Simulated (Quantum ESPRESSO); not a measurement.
# FeO (I4/mmm) in Quantum ESPRESSO: equation of state, part 2 of 2

Quantum ESPRESSO 7.5.

### 6 Single point, PBEsol, collinear spin, ferromagnetic start, 10.91 Å³/atom

File pw.in:

```
&CONTROL
  calculation = 'scf'
  prefix = 'pwscf'
  outdir = './tmp'
  pseudo_dir = './pseudo'
  tprnfor = .true.
  tstress = .true.
  disk_io = 'nowf'
/
&SYSTEM
  ibrav = 0
  nat = 2
  ntyp = 2
  ecutwfc = 56
  ecutrho = 448
  nbnd = 21
  occupations = 'smearing'
  smearing = 'fd'
  degauss = 0.00367493
  nspin = 2
  starting_magnetization(1) = 0.1875
  starting_magnetization(2) = 0
/
&ELECTRONS
  conv_thr = 4d-10
  electron_maxstep = 120
  mixing_beta = 0.3
/
ATOMIC_SPECIES
Fe    55.8450 fe_pbesol_v1.5.uspp.F.UPF
O     15.9990 o_pbesol_v1.2.uspp.F.UPF
CELL_PARAMETERS angstrom
  -1.6127136786    1.6127136786    2.0971899518
   1.6127136786   -1.6127136786    2.0971899518
   1.6127136786    1.6127136786   -2.0971899518
ATOMIC_POSITIONS crystal
Fe     0.0000000000    0.0000000000    0.0000000000
O      0.5000000000    0.5000000000    0.0000000000
K_POINTS automatic
12 12 12 0 0 0
```

Potentials or basis: GBRV 1.5 PBEsol.

Started as:

```bash
OMP_NUM_THREADS=1 mpirun -n 2 pw.x -nk 2 -in pw.in > pw.out
```

pw.out:

```text
This program is part of the open-source Quantum ESPRESSO suite
     for quantum simulation of materials; please cite
         "P. Giannozzi et al., J. Phys.:Condens. Matter 21 395502 (2009);
         "P. Giannozzi et al., J. Phys.:Condens. Matter 29 465901 (2017);
         "P. Giannozzi et al., J. Chem. Phys. 152 154105 (2020);
     in publications or presentations arising from this work. More details at

     Message from routine setup:
     using ibrav=0 with symmetry is DISCOURAGED, use correct ibrav instead

     K-points division:     npool     =       2
     Subspace diagonalization in iterative solution of the eigenvalue problem:
     a serial algorithm will be used

     G-vector sticks info
     --------------------
     sticks:   dense  smooth     PW     G-vecs:    dense   smooth      PW
     Sum        1211     603    231                23539     8343    1915

     Using Slab Decomposition

     bravais-lattice index     =            0
     lattice parameter (alat)  =       5.8551  a.u.
     unit-cell volume          =     147.2343 (a.u.)^3
     number of atoms/cell      =            2
     number of atomic types    =            2
     number of electrons       =        22.00
     number of Kohn-Sham states=           21
     kinetic-energy cutoff     =      56.0000  Ry
     charge density cutoff     =     448.0000  Ry
     scf convergence threshold =      4.0E-10
     mixing beta               =       0.3000
     number of iterations used =            8  plain     mixing
     Exchange-correlation= SLA  PW   PSX  PSC
                           (   1   4  10   8   0   0   0)

     celldm(1)=   5.855071  celldm(2)=   0.000000  celldm(3)=   0.000000
     celldm(4)=   0.000000  celldm(5)=   0.000000  celldm(6)=   0.000000

     crystal axes: (cart. coord. in units of alat)
               a(1) = (  -0.520504   0.520504   0.676869 )
               a(2) = (   0.520504  -0.520504   0.676869 )
               a(3) = (   0.520504   0.520504  -0.676869 )

     reciprocal axes: (cart. coord. in units 2 pi/alat)
               b(1) = (  0.000000  0.960608  0.738696 )
               b(2) = (  0.960608  0.000000  0.738696 )
               b(3) = (  0.960608  0.960608  0.000000 )

     PseudoPot. # 1 for Fe read from file:
     fe_pbesol_v1.5.uspp.F.UPF
     Pseudo is Ultrasoft + core correction, Zval = 16.0
     Generated by new atomic code, or converted to UPF format
     Using radial grid of  861 points,  6 beta functions with:
                l(1) =   0
                l(2) =   0
                l(3) =   1
                l(4) =   1
                l(5) =   2
                l(6) =   2
     Q(r) pseudized with  8 coefficients,  rinner =    1.000   1.000   1.000
                                                       1.000   1.000

     PseudoPot. # 2 for O  read from file:
     o_pbesol_v1.2.uspp.F.UPF
     Pseudo is Ultrasoft + core correction, Zval =  6.0
     Generated by new atomic code, or converted to UPF format
     Using radial grid of  737 points,  5 beta functions with:
                l(1) =   0
                l(2) =   0
                l(3) =   1
                l(4) =   1
                l(5) =   2
     Q(r) pseudized with  8 coefficients,  rinner =    0.900   0.900   0.900
                                                       0.900   0.900

     atomic species   valence    mass     pseudopotential
     Fe               16.00    55.84500     Fe( 1.00)
     O                 6.00    15.99900     O ( 1.00)

     Starting magnetic structure
     atomic species   magnetization
     Fe              0.188
     O               0.000

     16 Sym. Ops., with inversion, found

   Cartesian axes

     site n.     atom                  positions (alat units)
         1        Fe     tau(   1) = (   0.0000000   0.0000000   0.0000000  )
         2        O      tau(   2) = (   0.0000000   0.0000000   0.6768688  )

     number of k points=   163  Fermi-Dirac smearing, width (Ry)=  0.0037

     Number of k-points >= 100: set verbosity='high' to print them.

     Dense  grid:    23539 G-vectors     FFT dimensions: (  40,  40,  40)

     Smooth grid:     8343 G-vectors     FFT dimensions: (  27,  27,  27)

     Check: negative core charge=   -0.000028
     Generating pointlists ...
     new r_m :   0.2792 (alat units)  1.6348 (a.u.) for type    1
     new r_m :   0.2792 (alat units)  1.6348 (a.u.) for type    2

     Initial potential from superposition of free atoms

     starting charge      21.0000, renormalised to      22.0000
     Starting wfcs are   17 randomized atomic wfcs +    4 random wfcs

     Self-consistent Calculation

     iteration #  1     ecut=    56.00 Ry     beta= 0.30
     Davidson diagonalization with overlap
     ethr =  1.00E-02,  avg # of iterations =  5.3

     total energy              =    -282.19944111 Ry
     estimated scf accuracy    <       0.72971779 Ry

     total magnetization       =     3.94 Bohr mag/cell
     absolute magnetization    =     3.94 Bohr mag/cell

     iteration #  2     ecut=    56.00 Ry     beta= 0.30
     Davidson diagonalization with overlap
     ethr =  3.32E-03,  avg # of iterations =  1.9

     total energy              =    -282.33975241 Ry
     estimated scf accuracy    <       0.22727826 Ry

     total magnetization       =     3.47 Bohr mag/cell
     absolute magnetization    =     3.47 Bohr mag/cell

     iteration #  3     ecut=    56.00 Ry     beta= 0.30
     Davidson diagonalization with overlap
     ethr =  1.03E-03,  avg # of iterations =  1.1

     total energy              =    -282.38744641 Ry
     estimated scf accuracy    <       0.03343369 Ry

     total magnetization       =     3.99 Bohr mag/cell
     absolute magnetization    =     3.99 Bohr mag/cell

     iteration #  4     ecut=    56.00 Ry     beta= 0.30
     Davidson diagonalization with overlap
     ethr =  1.52E-04,  avg # of iterations =  1.6

     total energy              =    -282.39441692 Ry
     estimated scf accuracy    <       0.01323391 Ry

     total magnetization       =     3.99 Bohr mag/cell
     absolute magnetization    =     3.99 Bohr mag/cell

     iteration #  5     ecut=    56.00 Ry     beta= 0.30
     Davidson diagonalization with overlap
     ethr =  6.02E-05,  avg # of iterations =  1.7

     total energy              =    -282.39565926 Ry
     estimated scf accuracy    <       0.00144675 Ry

     total magnetization       =     4.00 Bohr mag/cell
     absolute magnetization    =     4.01 Bohr mag/cell

     iteration #  6     ecut=    56.00 Ry     beta= 0.30
     Davidson diagonalization with overlap
     ethr =  6.58E-06,  avg # of iterations =  2.9

     total energy              =    -282.39597136 Ry
     estimated scf accuracy    <       0.00009450 Ry

     total magnetization       =     4.01 Bohr mag/cell
     absolute magnetization    =     4.02 Bohr mag/cell

     iteration #  7     ecut=    56.00 Ry     beta= 0.30
     Davidson diagonalization with overlap
     ethr =  4.30E-07,  avg # of iterations =  1.9

     total energy              =    -282.39599428 Ry
     estimated scf accuracy    <       0.00001003 Ry

     total magnetization       =     4.00 Bohr mag/cell
     absolute magnetization    =     4.02 Bohr mag/cell

     iteration #  8     ecut=    56.00 Ry     beta= 0.30
     Davidson diagonalization with overlap
     ethr =  4.56E-08,  avg # of iterations =  1.6

     total energy              =    -282.39599855 Ry
     estimated scf accuracy    <       0.00000123 Ry

     total magnetization       =     4.00 Bohr mag/cell
     absolute magnetization    =     4.02 Bohr mag/cell

     iteration #  9     ecut=    56.00 Ry     beta= 0.30
     Davidson diagonalization with overlap
     ethr =  5.58E-09,  avg # of iterations =  2.0

     total energy              =    -282.39599937 Ry
     estimated scf accuracy    <       0.00000076 Ry

     total magnetization       =     4.00 Bohr mag/cell
     absolute magnetization    =     4.02 Bohr mag/cell

     iteration # 10     ecut=    56.00 Ry     beta= 0.30
     Davidson diagonalization with overlap
     ethr =  3.47E-09,  avg # of iterations =  1.1

     total energy              =    -282.39599951 Ry
     estimated scf accuracy    <       0.00000014 Ry

     total magnetization       =     4.00 Bohr mag/cell
     absolute magnetization    =     4.02 Bohr mag/cell

     iteration # 11     ecut=    56.00 Ry     beta= 0.30
     Davidson diagonalization with overlap
     ethr =  6.55E-10,  avg # of iterations =  1.4

     total energy              =    -282.39599956 Ry
     estimated scf accuracy    <          4.7E-09 Ry

     total magnetization       =     4.00 Bohr mag/cell
     absolute magnetization    =     4.02 Bohr mag/cell

     iteration # 12     ecut=    56.00 Ry     beta= 0.30
     Davidson diagonalization with overlap
     ethr =  2.15E-11,  avg # of iterations =  2.0

     Magnetic moment per site  (integrated on atomic sphere of radius R)
     atom   1 (R=0.279)  charge= 13.3836  magn=  3.4182
     atom   2 (R=0.279)  charge=  5.6244  magn=  0.3081

     End of self-consistent calculation

     Number of k-points >= 100: set verbosity='high' to print the bands.

     the Fermi energy is    12.8153 ev

!    total energy              =    -282.39599959 Ry
     estimated scf accuracy    <          2.9E-10 Ry
     smearing contrib. (-TS)   =      -0.00098171 Ry
     internal energy E=F+TS    =    -282.39501787 Ry

     The total energy is F=E-TS. E is the sum of the following terms:
     one-electron contribution =    -145.58523489 Ry
     hartree contribution      =      83.67007665 Ry
     xc contribution           =     -36.11295576 Ry
     ewald contribution        =    -184.36690387 Ry

     total magnetization       =     4.00 Bohr mag/cell
     absolute magnetization    =     4.02 Bohr mag/cell

     convergence has been achieved in  12 iterations

     Forces acting on atoms (cartesian axes, Ry/au):

     atom    1 type  1   force =     0.00000000    0.00000000   -0.00000000
     atom    2 type  2   force =     0.00000000    0.00000000    0.00000000

     Total force =     0.000000     Total SCF correction =     0.000000

     Computing stress (Cartesian axis) and pressure

          total   stress  (Ry/bohr**3)                   (kbar)     P=     -184.42
  -0.00129847   0.00000000   0.00000000         -191.01        0.00        0.00
   0.00000000  -0.00129847   0.00000000            0.00     -191.01        0.00
  -0.00000000   0.00000000  -0.00116409           -0.00        0.00     -171.24

=------------------------------------------------------------------------------=
   JOB DONE.
=------------------------------------------------------------------------------=
```

Hardware: 2 MPI ranks of Arm Neoverse V2, shared host.

Results:

- Free energy: -3842.1933 eV
- Pressure: -18.4 GPa
- Band gap on the k mesh: none (metal or under the smearing width)
- Net moment: 4.00 μB per cell
- Absolute moment: 4.02 μB per cell
- Site moments: Fe +3.42; O +0.31 μB
- Valence electrons inside the program's atomic spheres: Fe 13.38; O 5.62

Caveat: a cell with one magnetic atom can't hold antiferromagnetic order, which such compounds often take; semilocal functionals often make such compounds metallic where correlation or magnetic order opens a gap, which also shifts bond lengths.

### 7 Single point, PBEsol, collinear spin, ferromagnetic start, 11.12 Å³/atom

pw.in: that of step 6 with these lines changed.

```diff
@@ -32,5 +32,5 @@
 CELL_PARAMETERS angstrom
-  -1.6127136786    1.6127136786    2.0971899518
-   1.6127136786   -1.6127136786    2.0971899518
-   1.6127136786    1.6127136786   -2.0971899518
+  -1.6231861388    1.6231861388    2.1108084499
+   1.6231861388   -1.6231861388    2.1108084499
+   1.6231861388    1.6231861388   -2.1108084499
 ATOMIC_POSITIONS crystal
```

Started as:

```bash
OMP_NUM_THREADS=1 mpirun -n 2 pw.x -nk 2 -in pw.in > pw.out
```

It converged, with:

* Free energy: -3842.1415 eV
* Pressure: -20.5 GPa
* Band gap on the k mesh: none (metal or under the smearing width)
* Net moment: 4.01 μB per cell
* Absolute moment: 4.02 μB per cell
* Site moments: Fe +3.43; O +0.31 μB
* Valence electrons inside the program's atomic spheres: Fe 13.40; O 5.64

Caveat: a cell with one magnetic atom can't hold antiferromagnetic order, which such compounds often take; semilocal functionals often make such compounds metallic where correlation or magnetic order opens a gap, which also shifts bond lengths.

### 8 Single point, PBEsol, collinear spin, ferromagnetic start, 11.34 Å³/atom

pw.in: that of step 7 with these lines changed.

```diff
@@ -32,5 +32,5 @@
 CELL_PARAMETERS angstrom
-  -1.6231861388    1.6231861388    2.1108084499
-   1.6231861388   -1.6231861388    2.1108084499
-   1.6231861388    1.6231861388   -2.1108084499
+  -1.6335251827    1.6335251827    2.1242534522
+   1.6335251827   -1.6335251827    2.1242534522
+   1.6335251827    1.6335251827   -2.1242534522
 ATOMIC_POSITIONS crystal
```

Started as:

```bash
OMP_NUM_THREADS=1 mpirun -n 2 pw.x -nk 2 -in pw.in > pw.out
```

It converged, with:

- Free energy: -3842.0845 eV
- Pressure: -22.4 GPa
- Band gap on the k mesh: none (metal or under the smearing width)
- Net moment: 4.01 μB per cell
- Absolute moment: 4.03 μB per cell
- Site moments: Fe +3.44; O +0.30 μB
- Valence electrons inside the program's atomic spheres: Fe 13.43; O 5.66

Caveat: a cell with one magnetic atom can't hold antiferromagnetic order, which such compounds often take; semilocal functionals often make such compounds metallic where correlation or magnetic order opens a gap, which also shifts bond lengths.

### 9 Equation of state, PBEsol, collinear spin, ferromagnetic start

Potentials or basis: GBRV 1.5 PBEsol.

No new run: the results of the series are fitted here.

Results:

* Equilibrium volume: 9.71 Å³/atom (rough: see the caveat)
* Bulk modulus at fixed shape and positions: 210 GPa (rough)

Energy against volume, from the lowest point:
| volume (Å³/atom) | energy (meV/atom) |
| --- | --- |
| 10.053 | 0.00 |
| 10.267 | 11.28 |
| 10.481 | 26.96 |
| 10.695 | 46.52 |
| 10.909 | 69.46 |
| 11.123 | 95.37 |
| 11.337 | 123.87 |

Caveat: the minimum lies near or beyond the end of the volumes run; the cell was scaled at fixed shape and fractional positions, which overstates the stiffness of a crystal with free parameters, most of all of layers and chains.
